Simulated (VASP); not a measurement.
ScF3:

```
CELL_PARAMETERS angstrom
4.01245 0.00000 0.00000
0.00000 4.01245 0.00000
0.00000 0.00000 4.01245
ATOMIC_POSITIONS crystal
Sc 0.00000 0.00000 0.00000
F 0.00000 0.00000 0.50000
F 0.00000 0.50000 0.00000
F 0.50000 0.00000 0.00000
```

* Program: VASP 6.6.1
* Task: relaxation of cell and atoms
* Functional: optPBE-vdW
* Potentials or basis: VASP PAW PBE potentials, release 64 (Sc_sv, F)
* Cutoff: 600 eV
* k mesh: 7 × 7 × 7
* Occupations: fermi-dirac, width 0.05 eV
* Spin: no spin polarisation

At the start: pressure 4.3 GPa; volume 16.15 Å³/atom.

Q: Where does the relaxation end?

A: Over 3 steps the energy falls by 9.2 meV/atom and the volume is 16.86 Å³/atom (+4.4 %); space group Pm-3m (No. 221, to 0.05 Å).

The path:
```tsv
step	energy change (eV)	largest force (eV/Å)	pressure (GPa)	volume (Å³)
1	0.0000	0.0000	4.30	64.60
2	-0.0303	0.0000	-1.61	68.74
3	-0.0368	0.0000	-0.03	67.46
```

Final structure:
```
CELL_PARAMETERS angstrom
4.07073 0.00000 0.00000
0.00000 4.07073 0.00000
0.00000 0.00000 4.07073
ATOMIC_POSITIONS crystal
Sc 0.00000 0.00000 0.00000
F 0.00000 0.00000 0.50000
F 0.00000 0.50000 0.00000
F 0.50000 0.00000 0.00000
```

Caveat: the PAW data sets were made with another functional, which shifts forces and pressure a little.

Time and hardware: the optPBE-vdW cell relaxation behind this (4 atoms in its input) took 1.7 min of wall time on one MPI rank of Intel Xeon Platinum 8488C (Sapphire Rapids). Launch command: `mpirun -np 1 vasp_std > vasp.out`. The host was shared, so the time is rough.
